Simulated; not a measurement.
## MgO: checking an input

System: MgO, an experimental structure (space group Fm-3m); the cell holds 2 atoms. Source: COD entry 9006760, which need not be the ambient phase.

These are results of DFT, PBE, PAW, plane waves, scalar-relativistic, not measurements.

```yaml
crystal:
  lattice:
    - [0.0, 2.141, 2.141]
    - [2.141, 0.0, 2.141]
    - [2.141, 2.141, 0.0]
  atoms:
    - { symbol: Mg, position: [0.0, 0.0, 0.0] }
    - { symbol: O, position: [0.5, 0.5, 0.5] }
hamiltonian:
  xc: pbe
  pseudopotentials: { kind: paw }
basis:
  ecutwfc: 420
kpoints:
  mp_grid: { grid: [8, 8, 8] }
scf:
  occupations: { method: fermi_dirac, width: 0.02 }
  lower_state_search: "off"
  algorithm: density_mixing
  max_iter: 80
  mixing: { algorithm: broyden, ndim: 8, beta: 1.2 }
output:
  forces: true
  stress: true
```

Gaps of semilocal functionals run low against measured ones.

Command:
```sh
dft run input.yaml --threads 2 --pin off --max-ram 5120MiB --backend cpu --events-out ev --progress --plain --runs-dir out
```

Machine: 2 threads of Arm Neoverse V2, with other jobs on the host.

Does the program run this input?

No, it refuses it: invalid value for `scf.mixing.beta`: must be finite and in (0, 1]; got 1.2

What has to change?

The setting at fault is “Broyden, β 1.2, history 8”: with the default settings (MSR1 mixing, preconditioner none) the same cell converges in 6 iterations, with a gap of 4.28 eV on the k-mesh. Changes that cure it: β lowered to 0.3 (5 iterations).
